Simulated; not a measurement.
YRh:

```
CELL_PARAMETERS angstrom
3.40700 0.00000 0.00000
0.00000 3.40700 0.00000
0.00000 0.00000 3.40700
ATOMIC_POSITIONS crystal
Rh 0.00000 0.00000 0.00000
Y 0.50000 0.50000 0.50000
```

```yaml
Program: an electronic-structure code
Task: relaxation of cell and atoms
Functional: PBE
Potentials_or_basis: all-electron LAPW, scalar-relativistic
Basis_error_allowed: 0.001 eV/atom
k_mesh: 8 × 8 × 8
Occupations: fermi-dirac, width 0.05 eV
Spin: no spin polarisation
```

At the start: volume 19.77 Å³/atom.

Q: How do energy, volume and symmetry change on relaxing?

A: Over 4 steps the energy falls by 4.3 meV/atom and the volume is 20.27 Å³/atom (+2.5 %); space group Pm-3m (No. 221, to 0.05 Å).

Step by step:
```csv
step,energy change (eV),largest force (eV/Å),volume (Å³)
1,0.0000,0.0000,39.55
2,-0.0086,0.0000,40.60
3,-0.0086,0.0000,40.54
4,-0.0086,0.0000,40.54
```

Final structure:
```cif
data_structure
_symmetry_space_group_name_H-M 'P 1'
_symmetry_Int_Tables_number 1
_cell_length_a 3.4353
_cell_length_b 3.4353
_cell_length_c 3.4353
_cell_angle_alpha 90.000
_cell_angle_beta 90.000
_cell_angle_gamma 90.000
_cell_volume 40.54
loop_
_atom_site_label
_atom_site_type_symbol
_atom_site_fract_x
_atom_site_fract_y
_atom_site_fract_z
_atom_site_occupancy
Rh1 Rh 0.00000 0.00000 0.00000 1
Y1 Y 0.50000 0.50000 0.50000 1
```

The PBE cell relaxation behind this (2 atoms in its input) needed 48 s (wall time) on one thread of Arm Neoverse V1, with a peak memory of 0.33 GiB. Launch command: `dft run input.yaml --threads 1 --pin off --max-ram 3072MiB --backend cpu --events-out ev --progress --plain --runs-dir out`. The host was shared, and the program was a development build.
